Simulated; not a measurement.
## Gradients around a point defect in Ba2Si with Bi replacing Ba

Defect: Bi replacing Ba, cell charge +1, 24 atoms; a supercell of Ba2Si (space group Pnma) built from a Materials Project structure (computed, not necessarily an observed phase), with the ions relaxed around the defect (PBE).

```cif
data_Ba15Si8Bi
_symmetry_space_group_name_H-M 'Cm'
_symmetry_Int_Tables_number 8
_cell_length_a 17.0585
_cell_length_b 10.8503
_cell_length_c 13.2683
_cell_angle_alpha 90.000
_cell_angle_beta 130.003
_cell_angle_gamma 90.000
loop_
_atom_site_label
_atom_site_type_symbol
_atom_site_symmetry_multiplicity
_atom_site_Wyckoff_symbol
_atom_site_fract_x
_atom_site_fract_y
_atom_site_fract_z
Bi Bi 2 a 0.6737 0.0000 0.6208
Ba2 Ba 2 a 0.2257 0.0000 0.6805
Ba3 Ba 4 b 0.5319 0.2482 0.3302
Ba5 Ba 2 a 0.0502 0.0000 0.8372
Ba6 Ba 2 a 0.5526 0.0000 0.8328
Ba7 Ba 4 b 0.2073 0.2463 0.1644
Ba9 Ba 4 b 0.8422 0.7528 0.5949
Ba11 Ba 2 a 0.9131 0.0000 0.4259
Ba12 Ba 2 a 0.8934 0.5000 0.4069
Ba13 Ba 4 b 0.2641 0.7286 0.9039
Ba15 Ba 2 a 0.4907 0.0000 0.0877
Ba16 Ba 2 a 0.4928 0.5000 0.0842
Si17 Si 4 b 0.0477 0.7363 0.5890
Si19 Si 2 a 0.6935 0.0000 0.4211
Si20 Si 2 a 0.6978 0.5000 0.4095
Si21 Si 4 b 0.4632 0.2390 0.9117
Si23 Si 2 a 0.8087 0.0000 0.1166
Si24 Si 2 a 0.2952 0.0000 0.0883
```

One atom of each set is listed; the run and its k-mesh use a cell of 24 atoms with edges of 11.52, 13.27, 10.11 Å.

Method: Kohn–Sham DFT, PBE, plane waves and PAW, scalar-relativistic, 420 eV cutoff, Γ-centred 2×2×2 k-points, Fermi–Dirac smearing 0.01 eV, cell charge +1.

C_Q = eQV_zz/h, which is 24.18 MHz for Q = 1 b and V_zz = 10²¹ V/m²; η = (V_xx − V_yy)/V_zz.

Moments used: Q(209Bi) = -516.0 mb; Q(137Ba) = 236.0 mb. A dash for C_Q marks nuclei without such a moment.

(1) List the sites by distance from the defect with their parameters.

Answers

(1) The run is not spin-polarised.

```json
{"site": "Bi", "atoms alike": "1", "distance (Å)": "0.00", "to the next image (Å)": "10.11", "V_zz (10²¹ V/m²)": "-38.0", "η": "0.30", "C_Q (MHz)": "474"}
{"site": "Si19", "atoms alike": "1", "distance (Å)": "2.88", "to the next image (Å)": "8.70", "V_zz (10²¹ V/m²)": "6.60", "η": "0.29", "C_Q (MHz)": "–"}
{"site": "Si17", "atoms alike": "2", "distance (Å)": "3.19", "to the next image (Å)": "7.25", "V_zz (10²¹ V/m²)": "5.81", "η": "0.13", "C_Q (MHz)": "–"}
{"site": "Ba12", "atoms alike": "1", "distance (Å)": "3.67", "to the next image (Å)": "8.07", "V_zz (10²¹ V/m²)": "-4.91", "η": "0.63", "C_Q (MHz)": "-28.0"}
{"site": "Ba13", "atoms alike": "2", "distance (Å)": "3.90", "to the next image (Å)": "7.91", "V_zz (10²¹ V/m²)": "-5.69", "η": "0.12", "C_Q (MHz)": "-32.5"}
{"site": "Ba3", "atoms alike": "2", "distance (Å)": "4.00", "to the next image (Å)": "7.71", "V_zz (10²¹ V/m²)": "5.11", "η": "0.35", "C_Q (MHz)": "29.2"}
{"site": "Ba9", "atoms alike": "2", "distance (Å)": "4.10", "to the next image (Å)": "6.09", "V_zz (10²¹ V/m²)": "9.01", "η": "0.47", "C_Q (MHz)": "51.4"}
{"site": "Ba6", "atoms alike": "1", "distance (Å)": "4.43", "to the next image (Å)": "7.47", "V_zz (10²¹ V/m²)": "4.96", "η": "0.35", "C_Q (MHz)": "28.3"}
{"site": "Si21", "atoms alike": "2", "distance (Å)": "4.77", "to the next image (Å)": "7.23", "V_zz (10²¹ V/m²)": "-0.69", "η": "0.67", "C_Q (MHz)": "–"}
{"site": "Ba16", "atoms alike": "1", "distance (Å)": "4.94", "to the next image (Å)": "7.84", "V_zz (10²¹ V/m²)": "5.51", "η": "0.52", "C_Q (MHz)": "31.5"}
{"site": "Ba5", "atoms alike": "1", "distance (Å)": "5.08", "to the next image (Å)": "7.06", "V_zz (10²¹ V/m²)": "7.36", "η": "0.04", "C_Q (MHz)": "42.0"}
{"site": "Si23", "atoms alike": "1", "distance (Å)": "5.39", "to the next image (Å)": "7.71", "V_zz (10²¹ V/m²)": "0.88", "η": "0.72", "C_Q (MHz)": "–"}
{"site": "Si20", "atoms alike": "1", "distance (Å)": "6.24", "to the next image (Å)": "6.24", "V_zz (10²¹ V/m²)": "-0.24", "η": "0.83", "C_Q (MHz)": "–"}
{"site": "Ba7", "atoms alike": "2", "distance (Å)": "6.72", "to the next image (Å)": "7.00", "V_zz (10²¹ V/m²)": "6.54", "η": "0.51", "C_Q (MHz)": "37.3"}
```

The nearest sites are listed, then the nearest (where missing) and the farthest of each element: 14 of 18 sites, with |V_zz| up to 5.90 on the others.

In the pure host the sites of Ba and Si aren't cubic and carry a gradient already, which isn't given here, so their values aren't the defect's effect alone.

The impurity has 3 Si at 2.88–3.19 Å. It stands 0.6 Å off the host's site.

The defect repeats with the cell of 24 atoms, so it feels its images. Si20 and Ba7 lie about as near to a second image as to the first, so V_zz and η there (zeros too) aren't those beside a lone defect. The relaxation keeps the site symmetry m of the start, so the impurity can move only within its mirror plane; a start off the site could end lower. The gap on the mesh is only 0.21 eV, so the electronic state itself may be unsound. A uniform background compensates the cell's charge. Spin–orbit coupling is left out, which by the program's warning shifts gradients at and beside heavy atoms such as Bi by some per cent, and by up to a factor of two. With a gap of 0.2 eV on this mesh, small gradients can still move by 0.1 × 10²¹ V/m² or more as the k-mesh gets denser.

The run behind this (24 atoms in its input) took 13 min of wall time on one thread of Intel Xeon at 2.5 GHz (Skylake/Cascade Lake), with a peak memory of 1.6 GiB. Command: `dft run input.yaml --threads 1 --pin off --max-ram 3072MiB --backend cpu --events-out ev --progress --plain --runs-dir out`. The machine was shared with other jobs. The program was a development build.
